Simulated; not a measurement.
**NbRu under changes of volume**

One of the cells (16.139 Å³/atom); the others are scaled copies at fixed shape and fractional positions:

```xyz
2
Lattice="3.1840 0.0000 0.0000 0.0000 3.1840 0.0000 0.0000 0.0000 3.1840" Properties=species:S:1:pos:R:3 pbc="T T T"
Ru    1.5920    1.5920    1.5920
Nb    0.0000    0.0000    0.0000
```

```yaml
Program: an electronic-structure code
Functional: HSE06
Potentials_or_basis: built-in PAW
Cutoff: "420 eV (not typed: the program's choice for these potentials)"
k_mesh: 6 × 6 × 6
Occupations: fermi-dirac, width 0.05 eV
Spin: no spin polarisation
```

```csv
volume (Å³/atom),energy over the lowest point (meV/atom),pressure (GPa)
15.171,6.36,6.3
15.494,0.00,0.4
15.817,4.86,-4.8
16.139,19.72,-9.5
16.462,43.52,-13.7
16.785,?,?
17.108,114.17,-20.8
```

**Question.** What does the run at 16.785 Å³/atom give?

**Answer.** Energy over the lowest point 75.28 meV/atom; pressure -17.5 GPa.

Worked out: A Birch-Murnaghan fit of order 3 (a polynomial in V^(-2/3)) to the other rows has its minimum at 15.51 Å³/atom with B0 = V·E''(V) = 266 GPa and B' = 4.5. It gives 75.30 meV/atom at 16.785 Å³/atom, against the run's 75.28, and -dE/dV = -17.6 GPa, against -17.5.

Energies are extrapolated to zero smearing.

Caveats: the PAW data sets come from PBE, with cores solved anew for the run's functional, which leaves a small shift of forces and pressure; the thresholds are loose for stress.

Time and hardware: 7 timed runs behind this (HSE06 single point; inputs of 2 atoms) needed 24 to 43 s of wall time each (median 33 s), on one NVIDIA H100 GPU, with 2 threads of AMD EPYC 7R13 (Zen 3). The hosts were shared, and the program was a development build.
